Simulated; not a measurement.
From band curvature to drive current

Plane-wave DFT, PBE, scalar-relativistic PAW potentials, cutoff 420 eV, no spin-orbit coupling; no spin polarisation. Relaxed crystals whose conduction band edge is a single valley at Γ; masses by central differences along the Cartesian axes of the standard setting.

```csv
crystal,gap (eV),gap kind,m_x,m_y,m_z (mₑ)
Rb₂S (Fm-3m),1.96,indirect,0.343,0.343,0.343
SrSnO₃ (Pm-3m),1.02,indirect,0.179,0.179,0.179
Ga₂Se₃ (Cc),1.04,direct,0.16,0.162,0.124
In₂S₃ (R-3c),0.25,indirect,0.06,0.06,0.0617
Na₂S (Fm-3m),2.45,direct,0.288,0.288,0.288
```

Question: Take a film 7 nm thick, normal along z, current along x, at 300 K. Work out the injection velocity, the density-of-states capacitance and the confinement shift.

Answer: For a non-degenerate gas v_T = √(2k_BT/πm_x) = 5.38×10⁶ cm/s ÷ √(m_x/mₑ); one valley with both spins has C_Q = e²√(m_x m_y)/πħ² = 66.9 μF/cm² × √(m_x m_y)/mₑ; hard walls lift the first subband by ħ²π²/(2m_z t²) = 376 meV nm² ÷ (t² m_z/mₑ).
```tsv
crystal	v_T (10⁷ cm/s)	C_Q (μF/cm²)	shift (meV)
Rb₂S (Fm-3m)	0.92	22.9	22
SrSnO₃ (Pm-3m)	1.27	12.0	43
Ga₂Se₃ (Cc)	1.34	10.8	62
In₂S₃ (R-3c)	2.20	4.0	124
Na₂S (Fm-3m)	1.00	19.3	27
```

Question: With a gate oxide of 1 nm equivalent thickness (3.45 μF/cm²), which gives the most current per gate overdrive in the ballistic limit?

Answer: The gate capacitance is the series value C_G = 1/(1/C_ox + 1/C_Q), and the current goes as C_G v_T: In₂S₃ (R-3c) 1.00, Ga₂Se₃ (Cc) 0.86, SrSnO₃ (Pm-3m) 0.84, Na₂S (Fm-3m) 0.72, Rb₂S (Fm-3m) 0.68 (relative). For an isotropic mass C_G v_T peaks where C_Q = C_ox, at about 0.05 mₑ. The lightest mass wins here, since its C_Q of 4.0 μF/cm² costs less than its speed gains. C_Q is the degenerate value and v_T the non-degenerate one; at high drain bias only forward-going states fill, which halves C_Q, while degeneracy raises the velocity, so values within about 10 % of each other aren't ranked. Scattering and the charge centroid are left out, and so are side valleys, which confinement lifts less and can make the lowest. Compounds of alkali metals are ruled out in practice, since their ions drift in the gate field. Where the shift is under 25 meV (Rb₂S (Fm-3m)) higher subbands (the second lies three shifts above the first) fill in part at 300 K, so C_Q is larger than given. Where the shift is over a third of the gap (In₂S₃ (R-3c)) the band isn't parabolic that far up, so the true shift is smaller and the mass larger. Semilocal functionals give gaps too small and so, as a rule, masses too light.

Cost: about 23 core-minutes for the runs cited, on Intel Xeon Platinum 8488C (Sapphire Rapids), Intel Xeon Platinum 8259CL (Skylake/Cascade Lake), Arm Neoverse V1 (shared hosts).